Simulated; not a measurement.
All numbers below come from an electronic-structure code, DFT PBE, scalar-relativistic, plane waves, PAW. Settings: cutoff 420 eV, Γ-centred meshes spaced at most about 0.3 Å⁻¹, and about 0.25 Å⁻¹ or finer for metals (2π included), Gaussian smearing. No spin polarisation.

All energies are static (0 K, no zero-point motion).

Two forms of ScRu2 were relaxed alike.

A. Space group P6_3/mmc (No. 194), hexagonal, a = 5.131 Å, c = 8.628 Å. Sc has 12 Ru at 3.01–3.10 Å and 4 Sc at 3.14–3.19 Å; Ru on a site of symmetry mm2 has 2 Ru at 2.48 Å, 4 Ru at 2.64–2.65 Å and 6 Sc at 3.01–3.10 Å; Ru on a site of symmetry -3m has 6 Ru at 2.64 Å and 6 Sc at 3.02 Å.

B. Space group P6/mmm (No. 191), hexagonal, a = 4.660 Å, c = 2.666 Å. Sc has 2 Sc at 2.67 Å and 6 Ru at 2.69 Å; around Ru lie 5 Ru at 2.67–2.69 Å and 3 Sc at 2.69 Å.

Problem. Which form is favoured at zero pressure, and by what margin per atom?

Solution. A is lower, by 0.94 eV/atom. A has the hexagonal Laves (C14) type, space group P6_3/mmc (No. 194), 16.4 Å³/atom and no gap on its mesh; B has space group P6/mmm (No. 191), 16.7 Å³/atom and no gap. Counting all near atoms (those within 1.25 times the shortest distance at each site; a plus sign parts nearer from farther groups), A has Sc 16, Ru 6+6 and B has Sc 8, Ru 8. Origin: A, reached from a Materials Project cell; B, invented.

Cells relaxed within their symmetry can be saddle points.
